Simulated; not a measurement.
## Y3Mg under changes of volume

One of the cells (30.247 Å³/atom); the others are scaled copies at fixed shape and fractional positions:

```
Y Mg
1.0
     4.94591    0.00000    0.00000
     0.00000    4.94591    0.00000
     0.00000    0.00000    4.94591
Y Mg
3 1
Direct
  0.00000 0.50000 0.50000
  0.50000 0.00000 0.50000
  0.50000 0.50000 0.00000
  0.00000 0.00000 0.00000
```

The cell comes from a database or a generator and needn't be the stable form of this composition.

| Quantity | Value |
| --- | --- |
| Program | unnamed code |
| Functional | PBE |
| Potentials or basis | built-in PAW |
| Cutoff | 420 eV (not typed: the program's choice for these potentials) |
| k mesh | 6 × 6 × 6 |
| Occupations | fermi-dirac, width 0.05 eV |
| Spin | no spin polarisation |

```tsv
volume (Å³/atom)	energy over the lowest point (meV/atom)	pressure (GPa)
28.432	12.34	2.5
29.037	4.97	1.5
29.642	0.95	0.7
30.247	0.00	-0.1
30.852	1.89	-0.8
31.457	?	?
32.061	13.31	-2.1
```

Task: What does the run at 31.457 Å³/atom give?

Result: Energy over the lowest point 6.39 meV/atom; pressure -1.5 GPa.

Worked out: A Birch-Murnaghan fit of order 3 (a polynomial in V^(-2/3)) to the other rows has its minimum at 30.14 Å³/atom with B0 = V·E''(V) = 38 GPa and B' = 3.0. It gives 6.40 meV/atom at 31.457 Å³/atom, against the run's 6.39, and -dE/dV = -1.5 GPa, against -1.5.

Energies are extrapolated to zero smearing.

Run times: 7 timed runs behind this (PBE single point; inputs of 4 atoms) took 1.7 to 2.4 s of wall time each (median 1.8 s), on 2 threads of Arm Neoverse V1. Launch command: `dft run input.yaml --threads 2 --pin off --max-ram 5120MiB --backend cpu --events-out ev --progress --plain --runs-dir out`. The hosts were shared with other jobs. The program was a development build.
